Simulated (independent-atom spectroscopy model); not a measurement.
# K₄P₃: microprobe k-ratios

Material: K₄P₃, density 1.981 g/cm³ (from a cell in the Crystallography Open Database). Simulated microprobe data: single-scattering Monte Carlo (8000 tracks, Dirac elastic cross sections, Joy-Luo stopping), k-ratios against notional pure-element standards, absorption on the way out, no fluorescence or Coster-Kronig feeding. H to Be give no line.

Beam 25 keV at normal incidence, take-off angle 40°.

```csv
line,mass share (%),k-ratio,k / mass fraction,escaping fraction,mean depth (nm)
K Kα,62.7,0.533,0.85,0.77,2100
P Kα,37.3,0.330,0.89,0.72,2200
```

Run: 1.1 s of CPU time on 1 thread of Intel(R) Xeon(R) Processor @ 2.60GHz (shared host), peak memory 0.87 GiB. The time includes the standards where they had not yet been cached.
